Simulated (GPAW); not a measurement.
# TbTe (Fm-3m) in GPAW: convergence with k mesh

Aim: find how far k mesh must go before the results for TbTe settle, at PBE. This setting moves, with any that are tied to it; all else stays.

All numbers are computed with GPAW 26.7.0; they aren't measurements. Logs are shortened: lines on timing, memory, paths and dates and some standing lists are left out, and cuts for length are marked. The log counts tension as positive stress, the text compression.

## (1) The structure

It takes space group Fm-3m (No. 225, cubic). Conventional cell: a = 6.110 Å, b = 6.110 Å, c = 6.110 Å, α = 90.00°, β = 90.00°, γ = 90.00°. Tb (site symmetry m-3m) has 6 Te at 3.06 Å as nearest neighbours. Te (site symmetry m-3m) is surrounded by 6 Tb at 3.06 Å.

## (2) With k mesh 2 × 2 × 2

Input file run.py:

```python
from ase.dft.bandgap import bandgap
from ase.io import read, write
from ase.units import GPa
from gpaw import GPAW, PW

atoms = read('POSCAR')
atoms.set_initial_magnetic_moments([6.0, 0.0])

calc = GPAW(mode=PW(800),
            xc='PBE',
            kpts={'size': (2, 2, 2), 'gamma': True},
            occupations={'name': 'fermi-dirac', 'width': 0.05},
            nbands=26,
            convergence={'density': 1e-05, 'energy': 1e-05},
            maxiter=100,
            txt='gpaw.txt')
atoms.calc = calc
energy = atoms.get_potential_energy()
forces = atoms.get_forces()
stress = atoms.get_stress()
calc.write('gs.gpw')
write('result.traj', atoms)
print(f'Energy: {energy:.6f} eV')
print('Forces (eV/A):')
print(forces.round(4))
print('Stress (GPa):', (stress / GPa).round(3))
print('Moments:', calc.get_magnetic_moments().round(3))
print('Fermi level:', round(calc.get_fermi_level(), 4), 'eV')
print(f'Gap: {bandgap(calc)[0]:.4f} eV, direct: {bandgap(calc, direct=True)[0]:.4f} eV')
```

Input file POSCAR:

```
TbTe
1.0
    0.0000000000      3.0550000000      3.0550000000
    3.0550000000      0.0000000000      3.0550000000
    3.0550000000      3.0550000000      0.0000000000
Tb Te
1 1
Direct
    0.0000000000      0.0000000000      0.0000000000
    0.5000000000      0.5000000000      0.5000000000
```

Potentials or basis: GPAW PAW data sets (gpaw-data 1.2.1), pw.

Run with:

```console
OMP_NUM_THREADS=1 python run.py
```

Run time: 30 s. Hardware: 1 thread of Arm Neoverse V1, shared host; peak memory 0.22 GiB.

What came out:

```yaml
Free_energy: -13.2092 eV
Pressure: 5.9 GPa
Band_gap_on_the_k_mesh: none (metal or under the smearing width)
Net_moment: 5.75 μB per cell
Site_moments: Tb +5.62; Te +0.04 μB
```

## (3) With k mesh 3 × 3 × 3

run.py, as its differences from that of step 2:

```diff
@@ -10,3 +10,3 @@
             xc='PBE',
-            kpts={'size': (2, 2, 2), 'gamma': True},
+            kpts={'size': (3, 3, 3), 'gamma': True},
             occupations={'name': 'fermi-dirac', 'width': 0.05},
```

POSCAR is that of step 2.

Potentials or basis: GPAW PAW data sets (gpaw-data 1.2.1), pw.

Run with:

```console
OMP_NUM_THREADS=1 python run.py
```

Run time: 31 s. Hardware: 1 thread of Arm Neoverse V1, shared host; peak memory 0.22 GiB.

Results:

| Property | Result |
| --- | --- |
| Free energy | -13.6075 eV |
| Pressure | 4.4 GPa |
| Band gap on the k mesh | none (metal or under the smearing width) |
| Net moment | 5.46 μB per cell |
| Site moments | Tb +5.51; Te -0.01 μB |

## (4) With k mesh 4 × 4 × 4

run.py, as its differences from that of step 3:

```diff
@@ -10,3 +10,3 @@
             xc='PBE',
-            kpts={'size': (3, 3, 3), 'gamma': True},
+            kpts={'size': (4, 4, 4), 'gamma': True},
             occupations={'name': 'fermi-dirac', 'width': 0.05},
```

POSCAR is that of step 3.

Run with:

```console
OMP_NUM_THREADS=1 python run.py
```

Wall time 61 s (1 thread of Arm Neoverse V1, shared host); peak memory 0.23 GiB.

It converged, with:

* Free energy: -13.5627 eV
* Pressure: 4.2 GPa
* Band gap on the k mesh: none (metal or under the smearing width)
* Net moment: 5.41 μB per cell
* Site moments: Tb +5.51; Te -0.02 μB

## (5) With k mesh 5 × 5 × 5

run.py, as its differences from that of step 4:

```diff
@@ -10,3 +10,3 @@
             xc='PBE',
-            kpts={'size': (4, 4, 4), 'gamma': True},
+            kpts={'size': (5, 5, 5), 'gamma': True},
             occupations={'name': 'fermi-dirac', 'width': 0.05},
```

POSCAR is that of step 4.

Run with:

```console
OMP_NUM_THREADS=1 python run.py
```

Wall time 72 s (1 thread of Arm Neoverse V1, shared host); peak memory 0.24 GiB.

Results (log left out):

```yaml
Free_energy: -13.5807 eV
Pressure: 3.9 GPa
Band_gap_on_the_k_mesh: none (metal or under the smearing width)
Net_moment: 5.61 μB per cell
Site_moments: Tb +5.58; Te -0.02 μB
```

## (6) With k mesh 6 × 6 × 6

run.py, as its differences from that of step 5:

```diff
@@ -10,3 +10,3 @@
             xc='PBE',
-            kpts={'size': (5, 5, 5), 'gamma': True},
+            kpts={'size': (6, 6, 6), 'gamma': True},
             occupations={'name': 'fermi-dirac', 'width': 0.05},
```

POSCAR is that of step 5.

Potentials or basis: GPAW PAW data sets (gpaw-data 1.2.1), pw.

Run with:

```console
OMP_NUM_THREADS=1 python run.py
```

Wall time 1.7 min (1 thread of Arm Neoverse V1, shared host); peak memory 0.26 GiB.

It converged, with:

* Free energy: -13.5804 eV
* Pressure: 3.9 GPa
* Band gap on the k mesh: none (metal or under the smearing width)
* Net moment: 5.56 μB per cell
* Site moments: Tb +5.56; Te -0.02 μB

## (7) With k mesh 7 × 7 × 7

run.py, as its differences from that of step 6:

```diff
@@ -10,3 +10,3 @@
             xc='PBE',
-            kpts={'size': (6, 6, 6), 'gamma': True},
+            kpts={'size': (7, 7, 7), 'gamma': True},
             occupations={'name': 'fermi-dirac', 'width': 0.05},
```

POSCAR is that of step 6.

Run with:

```console
OMP_NUM_THREADS=1 python run.py
```

Run time: 2.1 min. Hardware: 1 thread of Arm Neoverse V1, shared host; peak memory 0.27 GiB.

Results (log left out):

| Property | Result |
| --- | --- |
| Free energy | -13.5767 eV |
| Pressure | 4.0 GPa |
| Band gap on the k mesh | none (metal or under the smearing width) |
| Net moment | 5.57 μB per cell |
| Site moments | Tb +5.56; Te -0.02 μB |

## (8) With k mesh 8 × 8 × 8

run.py, as its differences from that of step 7:

```diff
@@ -10,3 +10,3 @@
             xc='PBE',
-            kpts={'size': (7, 7, 7), 'gamma': True},
+            kpts={'size': (8, 8, 8), 'gamma': True},
             occupations={'name': 'fermi-dirac', 'width': 0.05},
```

POSCAR is that of step 7.

Run with:

```console
OMP_NUM_THREADS=1 python run.py
```

Wall time 2.8 min (1 thread of Arm Neoverse V1, shared host); peak memory 0.3 GiB.

It converged, with:

- Free energy: -13.5758 eV
- Pressure: 4.0 GPa
- Band gap on the k mesh: none (metal or under the smearing width)
- Net moment: 5.54 μB per cell
- Site moments: Tb +5.55; Te -0.02 μB

## (9) With k mesh 10 × 10 × 10

run.py, as its differences from that of step 8:

```diff
@@ -10,3 +10,3 @@
             xc='PBE',
-            kpts={'size': (8, 8, 8), 'gamma': True},
+            kpts={'size': (10, 10, 10), 'gamma': True},
             occupations={'name': 'fermi-dirac', 'width': 0.05},
```

POSCAR is that of step 8.

Potentials or basis: GPAW PAW data sets (gpaw-data 1.2.1), pw.

Run with:

```console
OMP_NUM_THREADS=1 python run.py
```

gpaw.txt:

```text
__  _  _
 | _ |_)|_||  |
 |__||  | ||/\| - 26.7.0

Input parameters:
  mode=PW(ecut=800.0),
  convergence={'density': 1e-05, 'energy': 1e-05},
  kpts=MonkhorstPack(size=(10, 10, 10), gamma=True),
  maxiter=100,
  nbands=26,
  occupations=Occupations(name='fermi-dirac', width=0.05),
  xc=XC(name='PBE')

Diagonalizing LCAO Hamiltonian
Converting LCAO to pw mode

                Te

       Tb

Atoms  # Å, Bohr magnetons
|   | symbol |        x |        y |        z |    initial magnetic moments |
|---|--------|----------|----------|----------|-----------------------------|
| 0 |     Tb | 0.000000 | 0.000000 | 0.000000 | ( 0.0000,  0.0000,  6.0000) |
| 1 |     Te | 3.055000 | 3.055000 | 3.055000 | ( 0.0000,  0.0000,  0.0000) |

Unit cell  # Å
| periodic |        x |        y |        z |  lengths |    angles |
|----------|----------|----------|----------|----------|-----------|
|      yes | 0.000000 | 3.055000 | 3.055000 | 4.320422 | 60.000000 |
|      yes | 3.055000 | 0.000000 | 3.055000 | 4.320422 | 60.000000 |
|      yes | 3.055000 | 3.055000 | 0.000000 | 4.320422 | 60.000000 |

Number of symmetries: 48
Symmetry operations  # r_c * U_cc + t_c -> r_c
|    | kind |            matrix            |
|----|------|------------------------------|
|  0 |  σ   |  1, 0, 0,  1, 0,-1,  1,-1, 0 |
|  1 |  C2  |  1, 0, 0,  1,-1, 0,  1, 0,-1 |
|  2 |  E   |  1, 0, 0,  0, 1, 0,  0, 0, 1 |
|  3 |  σ   |  1, 0, 0,  0, 0, 1,  0, 1, 0 |
|  4 |  C4  |  1, 0,-1,  1, 0, 0,  1,-1, 0 |
|  5 |  S6  |  1, 0,-1,  1,-1, 0,  1, 0, 0 |
|  6 |  σ   |  1, 0,-1,  0, 1,-1,  0, 0,-1 |
|  7 |  C3  |  1, 0,-1,  0, 0,-1,  0, 1,-1 |
|  8 |  S6  |  1,-1, 0,  1, 0, 0,  1, 0,-1 |
|  9 |  C4  |  1,-1, 0,  1, 0,-1,  1, 0, 0 |
| 10 |  C3  |  1,-1, 0,  0,-1, 1,  0,-1, 0 |
| 11 |  σ   |  1,-1, 0,  0,-1, 0,  0,-1, 1 |
| 12 |  σ   |  0, 1, 0,  1, 0, 0,  0, 0, 1 |
| 13 |  C4  |  0, 1, 0,  0, 1,-1, -1, 1, 0 |
| 14 |  C3  |  0, 1, 0,  0, 0, 1,  1, 0, 0 |
| 15 |  S6  |  0, 1, 0, -1, 1, 0,  0, 1,-1 |
| 16 |  C2  |  0, 1,-1,  1, 0,-1,  0, 0,-1 |
| 17 |  σ   |  0, 1,-1,  0, 1, 0, -1, 1, 0 |
| 18 |  S4  |  0, 1,-1,  0, 0,-1,  1, 0,-1 |
| 19 |  C4  |  0, 1,-1, -1, 1, 0,  0, 1, 0 |
| 20 |  C3  |  0, 0, 1,  1, 0, 0,  0, 1, 0 |
| 21 |  σ   |  0, 0, 1,  0, 1, 0,  1, 0, 0 |
| 22 |  S6  |  0, 0, 1,  0,-1, 1, -1, 0, 1 |
| 23 |  C4  |  0, 0, 1, -1, 0, 1,  0,-1, 1 |
| 24 |  S4  |  0, 0,-1,  1, 0,-1,  0, 1,-1 |
| 25 |  C3  |  0, 0,-1,  0, 1,-1,  1, 0,-1 |
| 26 |  C2  |  0, 0,-1,  0,-1, 0, -1, 0, 0 |
| 27 |  S6  |  0, 0,-1, -1, 0, 0,  0,-1, 0 |
| 28 |  S4  |  0,-1, 1,  1,-1, 0,  0,-1, 0 |
| 29 |  C4  |  0,-1, 1,  0, 0, 1, -1, 0, 1 |
| 30 |  C2  |  0,-1, 1,  0,-1, 0,  1,-1, 0 |
| 31 |  σ   |  0,-1, 1, -1, 0, 1,  0, 0, 1 |
| 32 |  C3  |  0,-1, 0,  1,-1, 0,  0,-1, 1 |
| 33 |  S6  |  0,-1, 0,  0, 0,-1, -1, 0, 0 |
| 34 |  S4  |  0,-1, 0,  0,-1, 1,  1,-1, 0 |
| 35 |  C2  |  0,-1, 0, -1, 0, 0,  0, 0,-1 |
| 36 |  C2  | -1, 1, 0,  0, 1, 0,  0, 1,-1 |
| 37 |  S6  | -1, 1, 0,  0, 1,-1,  0, 1, 0 |
| 38 |  S4  | -1, 1, 0, -1, 0, 1, -1, 0, 0 |
| 39 |  C3  | -1, 1, 0, -1, 0, 0, -1, 0, 1 |
| 40 |  S6  | -1, 0, 1,  0, 0, 1,  0,-1, 1 |
| 41 |  C2  | -1, 0, 1,  0,-1, 1,  0, 0, 1 |
| 42 |  C3  | -1, 0, 1, -1, 1, 0, -1, 0, 0 |
| 43 |  S4  | -1, 0, 1, -1, 0, 0, -1, 1, 0 |
| 44 |  C2  | -1, 0, 0,  0, 0,-1,  0,-1, 0 |
| 45 |  i   | -1, 0, 0,  0,-1, 0,  0, 0,-1 |
| 46 |  σ   | -1, 0, 0, -1, 1, 0, -1, 0, 1 |
| 47 |  C2  | -1, 0, 0, -1, 0, 1, -1, 1, 0 |

BZ-sampling:
  Number of BZ points: 1000
  Number of IBZ points: 47

  Monkhorst-Pack size: [10, 10, 10]
  Monkhorst-Pack shift: [0.05, 0.05, 0.05]

K-points  # in reciprocal-cell coordinates
|     |                                coordinates |     weight |
|-----|--------------------------------------------|------------|
|   0 | (  0.00000000,   0.00000000,   0.00000000) | 0.00100000 |
|   1 | (  0.10000000,   0.10000000,   0.00000000) | 0.00600000 |
|   2 | (  0.10000000,   0.10000000,   0.10000000) | 0.00800000 |
|   3 | (  0.20000000,   0.10000000,   0.10000000) | 0.01200000 |
|   4 | (  0.20000000,   0.20000000,   0.00000000) | 0.00600000 |
|   5 | (  0.20000000,   0.20000000,   0.10000000) | 0.02400000 |
|   6 | (  0.20000000,   0.20000000,   0.20000000) | 0.00800000 |
|   7 | (  0.30000000,   0.20000000,   0.10000000) | 0.02400000 |
|   8 | (  0.30000000,   0.20000000,   0.20000000) | 0.02400000 |
|   9 | (  0.30000000,   0.30000000,   0.00000000) | 0.00600000 |
| ... |                                            |            |
|  46 | (  0.50000000,   0.50000000,   0.50000000) | 0.00400000 |

Plane wave coefficients: 2954
Cutoff: 800.0 eV

Spin-components: 2 (collinear spins)
Bands:           26
Projectors:      13
Spin-degeneracy: 1
Datatype:        complex128

Parallelization:
  kpt:    1
  domain: 1
  band:   1

Density:
  Valence electrons: 25.0
  Components: 2
  Grid points: [30 30 30]
  Charge: 0.0  # |e|

Potential:
  Grid points: [30 30 30]

species:
  Tb:
    name:    Terbium
    Z:       65.0
    valence: 19
    core:    46
    charge:  0.0  # [|e|]
    compensation charges:
      type: gauss
      rc: 0.35  # [Å]
      lmax: 2
    cutoffs:
      filter: 1.17  # [Å]
      core: 1.82  # [Å]
    projectors
    | kind |    occ | energy [eV] | rcut [Å] |
    |------|--------|-------------|----------|
    |   5s |  2.000 |     -47.485 |    1.164 |
    |   6s |  2.000 |      -3.705 |    1.164 |
    |   5p |  6.000 |     -24.831 |    1.164 |
    |   6p |  0.000 |      -1.172 |    1.164 |
    |   5d |  0.000 |      -1.301 |    1.164 |
    |   4f |  9.000 |      -3.024 |    1.164 |
    |    d |        |      25.911 |    1.164 |
    |    f |        |      24.187 |    1.164 |

    Using partial waves for Tb as LCAO basis

  Te:
    name:    Tellurium
    Z:       52.0
    valence: 6
    core:    46
    charge:  0.0  # [|e|]
    compensation charges:
      type: gauss
      rc: 0.36  # [Å]
      lmax: 2
    cutoffs:
      filter: 2.09  # [Å]
      core: 3.17  # [Å]
    projectors
    | kind |    occ | energy [eV] | rcut [Å] |
    |------|--------|-------------|----------|
    |   5s |  2.000 |     -15.089 |    1.180 |
    |   5p |  4.000 |      -5.955 |    1.196 |
    |    s |        |      12.123 |    1.180 |
    |    p |        |      21.256 |    1.196 |
    |    d |        |       0.000 |    1.238 |

    Using partial waves for Te as LCAO basis

Reference energy: -503405.930051  # eV

eigensolver:
  PPCG
  Converge bands: occupied
  niter=2

density mixing:
  MSR1-Mixer
  Pratt-step length: 0.05
  Maximum mixing coefficient: 0.75
  Old densities: 10
  SVD Regularization: 0.005
  Good broyden scale: 1.0
  Trust region scale: 1.0
  Backstep threshold: 4.0
  History deletion threshold: 6.0
  Fourier metric: weight=20.0, sigma=0.015

occupation numbers:
  Fermi-Dirac:
    width: 0.0500  # eV

poisson solver:
  ecut: 6400.0  # eV

xc functional:
  name: PBE with 2 nearest neighbor stencil

convergence criteria:
- Maximum integral of absolute [dens]ity change: 1e-05 electrons / valence electron
- Maximum [total energy] change in last 3 cyles: 1e-05 eV / valence electron
- Maximum integral of absolute [eigenst]ate change: 4e-08 eV^2 / valence electron
maximum number of iterations: 100

SCF iterations
|iter     | |      energy | eigst |  dens |  magmom |
|---------|-|-------------|-------|-------|---------|
|iter:   1| |  -20.841006 | -0.02 |       |  +5.8296|
|iter:   2| |  -13.562955 | -0.62 | -0.25 |  +5.5893|
|iter:   3| |  -13.473423 | -2.68 | -1.05 |  +5.6069|
|iter:   4| |  -13.511809 | -2.35 | -1.15 |  +5.6357|
|iter:   5| |  -13.749022 | -1.88 | -1.25 |  +5.6587|
|iter:   6| |  -13.662544 | -3.04 | -1.22 |  +5.6468|
|iter:   7| |  -13.550796 | -2.76 | -1.30 |  +5.6235|
|iter:   8| |  -13.529530 | -3.64 | -1.58 |  +5.5993|
|iter:   9| |  -13.516289 | -3.34 | -1.72 |  +5.5460|
|iter:  10| |  -13.515749 | -4.92 | -2.41 |  +5.5397|
|iter:  11| |  -13.515875 | -6.12 | -2.49 |  +5.5414|
|iter:  12| |  -13.516494 | -5.06 | -2.63 |  +5.5374|
|iter:  13| |  -13.516263 | -6.14 | -3.03 |  +5.5422|
|iter:  14| |  -13.516291c| -6.86 | -3.67 |  +5.5452|
|iter:  15| |  -13.516258c| -7.59c| -3.80 |  +5.5469|
|iter:  16| |  -13.516259c| -7.86c| -4.61 |  +5.5473|
|iter:  17| |  -13.516256c| -7.78c| -4.83 |  +5.5474|
|iter:  18| |  -13.516256c| -9.07c| -5.80c|  +5.5474|

Converged in 18 steps
Energy contributions relative to reference atoms: (reference = -503405.930051)

Energy contributions:
  Kinetic:         -25.385650
  Coulomb:          21.881435
  Zero:              1.320999
  External:          0.000000
  Xc:              -11.273738
  Entropy:          -0.118605
  Spinorbit:         0.000000
  ----------------------------
  Free energy:     -13.575559
  Extrapolated:    -13.516256

dipole moment: (-32.930796, -32.930796, -32.930796)  # |e|*Ang

Total magnetic moment: (0.000000, 0.000000, 5.547393)

Local magnetic moments
|        x |        y |         z |
|----------|----------|-----------|
| 0.000000 | 0.000000 |  5.551666 |  # Tb   0
| 0.000000 | 0.000000 | -0.016358 |  # Te   1

Fermi level: 9.540
Eigenvalues  # (at kpt = [0.000, 0.000, 0.000])
| band index |      eig [eV] | occ [0-1] |      eig [eV] | occ [0-1] |
|------------|---------------|-----------|---------------|-----------|
|          0 |       -36.865 |     1.000 |       -34.381 |     1.000 |
|        ... |               |           |               |           |
|          4 |        -3.408 |     1.000 |        -3.394 |     1.000 |
|          5 |         5.297 |     1.000 |         7.370 |     1.000 |
|          6 |         5.297 |     1.000 |         7.370 |     1.000 |
|          7 |         5.297 |     1.000 |         7.370 |     1.000 |
|          8 |         5.375 |     1.000 |         9.552 |     0.439 |
|          9 |         5.473 |     1.000 |         9.706 |     0.035 |
|         10 |         5.473 |     1.000 |         9.706 |     0.035 |
|         11 |         5.473 |     1.000 |         9.706 |     0.035 |
|         12 |         7.943 |     1.000 |        10.052 |     0.000 |
|         13 |         7.943 |     1.000 |        10.052 |     0.000 |
|         14 |         7.943 |     1.000 |        10.052 |     0.000 |
|         15 |         9.728 |     0.022 |        10.096 |     0.000 |
|         16 |         9.728 |     0.022 |        10.096 |     0.000 |
|         17 |         9.728 |     0.022 |        10.096 |     0.000 |
|         18 |        10.432 |     0.000 |        10.877 |     0.000 |
|        ... |               |           |               |           |
|         25 |        21.241 |     0.000 |        21.815 |     0.000 |

No gap
No difference between direct/indirect transitions

Forces  # eV/Ang
|        x |       y |       z |
|----------|---------|---------|
|  0.00000 | 0.00000 | 0.00000 |  # Tb   0
| -0.00000 | 0.00000 | 0.00000 |  # Te   1

Stress tensor  # eV/Ang^3
|         x |         y |         z |
|-----------|-----------|-----------|
| -0.024978 | -0.000000 |  0.000000 |
| -0.000000 | -0.024978 |  0.000000 |
|  0.000000 |  0.000000 | -0.024978 |

# Writing to gs.gpw (mode='')
```

It took 4.7 min on 1 thread of Arm Neoverse V1, shared host; peak memory 0.36 GiB.

Results:

```
Free energy            : -13.5756 eV
Pressure               : 4.0 GPa
Band gap on the k mesh : none (metal or under the smearing width)
Net moment             : 5.55 μB per cell
Site moments           : Tb +5.55; Te -0.02 μB
```

## (10) Summary

```csv
k mesh,"energy less the tightest run, at zero smearing (meV/atom)",pressure (GPa),largest site moment (μB),SCF cycles,CPU time (s),peak memory (GiB)
2 × 2 × 2,184.46,5.88,5.62,18,30,0.22
3 × 3 × 3,-16.94,4.38,5.51,16,31,0.22
4 × 4 × 4,7.64,4.20,5.51,19,61,0.23
5 × 5 × 5,-1.61,3.93,5.58,18,72,0.24
6 × 6 × 6,-2.67,3.93,5.56,17,100,0.26
7 × 7 × 7,-0.99,3.97,5.56,17,120,0.27
8 × 8 × 8,-0.40,3.99,5.55,16,170,0.3
10 × 10 × 10,0.00,4.00,5.55,18,280,0.36
```

Against the tightest run, the energy stays within 1 meV/atom from 7 × 7 × 7 on; the pressure stays within 0.1 GPa from 5 × 5 × 5 on; the largest site moment stays within 0.02 μB from 6 × 6 × 6 on. Meshes of other sizes hit other points, so gaps and Fermi surfaces needn't settle smoothly. The tightest run that finished is the yardstick and may itself not be fully converged.

Caveats: one-centre terms of the f shell are cut off; the magnetic or orbital state may not be the lowest; spin-orbit coupling is left out, which moves the levels of the heavy elements; without U or exact exchange the f levels are misplaced, which can close gaps and shift moments and volumes.
